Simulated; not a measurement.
Runs of the program on SnS. Symmetry: Cmcm, No. 63, orthorhombic system. Conventional cell: a = 4.148 Å, b = 11.480 Å, c = 4.177 Å, α = 90.00°, β = 90.00°, γ = 90.00°. Around Sn (site symmetry m2m) lie 5 S at 2.63 to 2.96 Å. S (site symmetry m2m) is surrounded by 5 Sn at 2.63 to 2.96 Å. Measurements of this composition are mostly on another form, of space group No. 62.

```csv
task,level,spin,cell,k mesh,points for each segment of the path,gap on the mesh (eV),pressure (GPa),relaxed volume (Å³/atom),largest force (eV/Å)
relaxation of cell and atoms,RPBE,off,relaxed,7 × 7 × 7,-,1.38,0.0,35.91,-
relaxation of cell and atoms,PBEsol+D4,off,relaxed,7 × 7 × 7,-,0.06,0.0,22.31,0.01
relaxation of cell and atoms,PBEsol+D3(BJ),off,relaxed,7 × 7 × 7,-,none,0.0,21.92,-
band structure,revPBE,off,as given,7 × 7 × 7,14,0.88,-0.1,-,0.41
band structure,RPBE,off,as given,7 × 7 × 7,14,0.89,0.4,-,0.40
band structure,BLYP,off,as given,7 × 7 × 7,14,0.99,(a),-,(b)
band structure,PBEsol,"SOC, no magnetisation",as given,5 × 5 × 5,14,-,-4.4,-,0.49
relaxation of cell and atoms,revPBE,off,relaxed,7 × 7 × 7,-,0.78,0.0,26.94,-
```

Alike in all rows: potentials or basis built-in PAW; cutoff (eV) 420; smearing fermi-dirac 0.05 eV.

Question: Estimate the missing entries.

Answer: (a) 2.8; (b) 0.37.

Caveats: the PAW data sets come from PBE, with cores solved anew for the run's functional, which leaves a small shift of forces and pressure; spin-orbit coupling is left out, which moves the levels of the heavy elements (some runs); the plane-wave basis is chosen anew once the cell has moved, so the energies of steps on either side of that aren't comparable (some runs); the cell was measured hot, at 905 K (some runs); odd divisions of the mesh miss points on the zone boundary, where band edges often lie, so the gap on the mesh can be too wide (some runs); the k mesh misses the band edges, so the gap on the mesh is wider than the one along the path (some runs); the volume moved by over 15 % (some runs).

A k mesh can miss the band edges, and rows without SOC leave out spin-orbit coupling on Sn.

A gap of «none» marks a metal or a gap under the smearing width.

Timing: 8 timed runs behind this (inputs of 4 atoms) needed 13 s to 2.8 min of wall time each (median 43 s), on 2 threads of Intel Xeon at 2.7 GHz. Of these: BLYP band structure, 13 s; RPBE band structure, 13 s; PBEsol+D4 cell relaxation, 42 s; revPBE cell relaxation, 44 s; PBEsol band structure with spin-orbit coupling, 2 min; RPBE cell relaxation, 2.8 min. Launch command: `dft run input.yaml --threads 2 --pin off --max-ram 5632MiB --backend cpu --events-out ev --progress --plain --runs-dir out`. This isn't a like-for-like benchmark. The hosts were shared, and the program was a development build.
